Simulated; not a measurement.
GaAs (P6_3mc) from a database of computed structures: a relaxation of cell and atoms in a plane-wave code (PBEsol). It starts from the PBE minimum.

Input file:
```yaml
crystal:
  lattice:
    - [4.0498861281, 0.0, 0.0]
    - [-2.0249430641, 3.5073042694, 0.0]
    - [0.0, 0.0, 6.6688496799]
  atoms:
    - { symbol: Ga, position: [0.3333333333, 0.6666666667, 0.9999209985] }
    - { symbol: Ga, position: [0.6666666667, 0.3333333333, 0.4999209985] }
    - { symbol: As, position: [0.3333333333, 0.6666666667, 0.3740790015] }
    - { symbol: As, position: [0.6666666667, 0.3333333333, 0.8740790015] }
kpoints:
  mp_grid: { grid: [6, 6, 4] }
hamiltonian:
  xc: pbesol
scf:
  occupations: { method: fermi_dirac, width: 0.02 }
relax:
  f_tol: 0.005
  cell: {}
```

Run as `dft run input.yaml --threads 2 --pin off --max-ram 2211MiB --backend cpu --events-out ev --progress --plain --runs-dir out`. Wall time 16 s on 2 threads of Arm Neoverse N1 (shared host), load about 0.2 per core; peak host memory 0.36 GiB.

Main lines of the log:
```
Pseudopotential: Ga, paw, valence charge 13, recommended cutoff 420 eV (normal)
Pseudopotential: As, paw, valence charge 15, recommended cutoff 420 eV (normal)
Functional definition: PBEsol
Crystal: 4 atoms, lattice volume = 94.726 Å³
Basis set: ecut = 420 eV, 1811 PW (Γ)
Bands: 34, of which v1, the nominal top of the filled ones, is band 28 counted from 1 (27 counted from 0)
Symmetry: 12 space group operations
Space group: P63mc (ITA 186)
k-points: 21 of 144 (time reversal used)
relax step 1: F+E_penalty+E_count = -17113.61191859 eV  max|allowed force component| = 8.771e-3 eV/Å  Δτ_max = 0.0000 Å  P = -2.797 GPa  Ω = 94.726 Å³
relax step 2: F+E_penalty+E_count = -17113.65029905 eV  max|allowed force component| = 3.538e-3 eV/Å  Δτ_max = 0.0006 Å  P = -0.326 GPa  Ω = 90.988 Å³
relax step 3: F+E_penalty+E_count = -17113.65083335 eV  max|allowed force component| = 3.450e-3 eV/Å  Δτ_max = 0.0011 Å  P = +0.033 GPa  Ω = 90.512 Å³
relax step 4: F+E_penalty+E_count = -17113.65007721 eV  max|allowed force component| = 3.418e-3 eV/Å  Δτ_max = 0.0000 Å  P = +0.031 GPa  Ω = 90.512 Å³  (SCF on a basis re-selected at this cell)
SCF converged after 7 iterations
Free energy (F): -17113.650077 eV
Fermi energy:    8.354121 eV
--- Per-component energies (eV) ---
  E_band       = -633.339260
  E_kinetic    = 438.866484
  E_local      = -7857.643714
  E_nonlocal   = -484.348724
  E_hartree    = 3953.162561
  E_xc         = -294.400212
  E_vxc        = -274.773180
  E_paw        = -7485.840226
  E_vpaw       = -361.765040
  E_ewald      = -5387.104817
  E_core_change = 3.658813
--- Forces (eV/Å), atoms counted from 1 ---
  atom   1  Ga      0.00000      0.00000    -0.00342
  atom   2  Ga      0.00000      0.00000    -0.00342
  atom   3  As      0.00000      0.00000      0.00342
  atom   4  As      0.00000      0.00000      0.00342
--- Stress (GPa, compression-positive) ---
        0.047653       0.000000       0.000000
        0.000000       0.047653       0.000000
        0.000000       0.000000      -0.001486
  P = ⅓ Tr σ = 0.0313 GPa (0.313 kbar)
--- Relaxed structure (3 steps of the walk, 3 accepted, 1 SCFs on fresh bases) ---
  F+E_penalty+E_count = -17113.65007721 eV   max|allowed force component| = 3.418e-3 eV/Å
  cell:  # Å, volume = 90.5115 Å³
    - [3.988863, 0.000000, 0.000000]
    - [-1.994431, 3.454456, 0.000000]
    - [0.000000, 0.000000, 6.568634]
  atoms:
    - { symbol: Ga, position: [0.333333, 0.666667, 0.999987] }
    - { symbol: Ga, position: [0.666667, 0.333333, 0.499987] }
    - { symbol: As, position: [0.333333, 0.666667, 0.374013] }
    - { symbol: As, position: [0.666667, 0.333333, 0.874013] }
```

The walk took 3 steps and changed the volume by -4.4 %. The last SCF, on a fresh basis, lies 9.5 meV an atom below the first. At the end: space group P6_3mc (No. 186), hexagonal; conventional cell a = 3.989 Å, c = 6.569 Å, 22.63 Å³ an atom. Ga is surrounded by 4 As at 2.45–2.46 Å; As is surrounded by 4 Ga at 2.45–2.46 Å.

Calculated for a static, non-magnetic cell.
